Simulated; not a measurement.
Two inputs for RbMgCl3

Cell: a structure deposited in the COD, its atoms then relaxed with PBE in this cell.

Space group P6_3/mmc (No. 194); a = 7.0950, c = 17.5780 Å, γ = 120.00°.

| site | Wyckoff | site symmetry | x | y | z |
| --- | --- | --- | --- | --- | --- |
| Rb1 | 4f | 3m. | 0.3333 | 0.6667 | 0.0883 |
| Rb5 | 2b | -6m2 | 0.0000 | 0.0000 | 0.2500 |
| Mg7 | 2a | -3m. | 0.0000 | 0.0000 | 0.0000 |
| Mg9 | 4f | 3m. | 0.3333 | 0.6667 | 0.8394 |
| Cl13 | 6h | mm2 | 0.5070 | 0.0140 | 0.2500 |
| Cl19 | 12k | .m. | 0.8340 | 0.6681 | 0.0820 |

One atom of each set is listed.

Reference run. The numbers come from a DFT calculation (PBE, plane waves and PAW, scalar-relativistic, 420 eV cutoff, Γ-centred 5×5×2 k-points, Fermi–Dirac smearing 0.02 eV).

Question: The input is changed as follows: `total_charge`: not typed → -1; `hamiltonian.pseudopotentials`: {kind: paw} → {kind: paw, source: dft}. What happens to V_zz (10²¹ V/m²) and η?

Answer: 

```tsv
site	V_zz reference	η reference	V_zz changed	η changed
Rb1	0.45	0.00	0.45	0.00
Rb5	0.51	0.00	0.30	0.00
Mg7	0.022	0.00	0.040	0.00
Mg9	-0.11	0.00	-0.17	0.00
Cl13	-5.13	0.17	-4.56	0.26
Cl19	8.95	0.03	8.19	0.03
```

The largest change of V_zz is on Cl19, from 8.95 to 8.19. In per cent, |V_zz| changes by -11 to -9 on Cl (all sites that start above 2). The cutoff that the program takes moves with it, from 420 to 660 eV. The changed run reads another set of PAW files. The changed cell holds a charge of -1 on a uniform background, so it isn't the neutral crystal. It has an odd number of electrons and no spin polarisation, so the extra carrier is shared by both spins and spread out, where a real one carries spin and can localise. The gap no longer holds the Fermi energy in the changed run, so its gradients also hang on the k-mesh and the smearing.

On the reference run: Without spin–orbit coupling (the program notes it for Rb) the gradients can shift by some per cent, and by up to a factor of two, as the program warns.

Cost: of two timed runs behind this (inputs of 30 atoms), the shorter took 51 s of wall time and the longer 75 s, on 4 threads of Intel Xeon Platinum 8488C (Sapphire Rapids). Launch command: `dft run input.yaml --threads 4 --pin off --max-ram 8192MiB --backend cpu --events-out ev --progress --plain --runs-dir out`. The hosts were shared, so the times are rough. The program was a development build.
